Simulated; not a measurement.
**Kick test of a cell of La3AlN**

It was relaxed at this level from a Materials Project cell.

All numbers below come from DFT PBE, scalar-relativistic, plane waves, PAW. Plane waves to 420 eV, a k mesh through Γ of 8×8×8 on the computed 5-atom cell and Gaussian smearing (0.10 eV); no spin polarisation.

The cell below (5 atoms, space group Pm-3m (No. 221)) is relaxed within its symmetry.

```xyz
5
Lattice="5.0950 0.0000 0.0000 0.0000 5.0950 0.0000 0.0000 0.0000 5.0950" Properties=species:S:1:pos:R:3 pbc="T T T"
La    2.5475    2.5475    0.0000
La    0.0000    2.5475    2.5475
La    2.5475    0.0000    2.5475
Al    0.0000    0.0000    0.0000
N     2.5475    2.5475    2.5475
```

For the test a repeat of it with 10 atoms (edges 5.09, 5.09, 10.19 Å) was strained at random (σ = 1.5 % a component), the atoms were moved at random (σ = 0.10 Å), and all was relaxed again on a coarse 4×4×2 mesh (in the run’s order of axes) with 0.20 eV smearing, with no symmetry imposed.

Problem. What happens?

Solution. It returns, within 1 meV/atom of the unmoved cell on that mesh and with the same symmetry when read at 0.1 Å. No instability shows in this cell; modes of other wave vectors, which need another repeat, aren't tested.

Wall time of the runs, where recorded: PBE single point (10 atoms), 47 s; PBE cell relaxation (2 runs, 5 to 10 atoms), 2.2 to 5.9 min each. They ran on one thread of Intel Xeon at 2.5 GHz (Skylake/Cascade Lake). Each time covers all that its run computed. The hosts were shared, and the program was a development build.
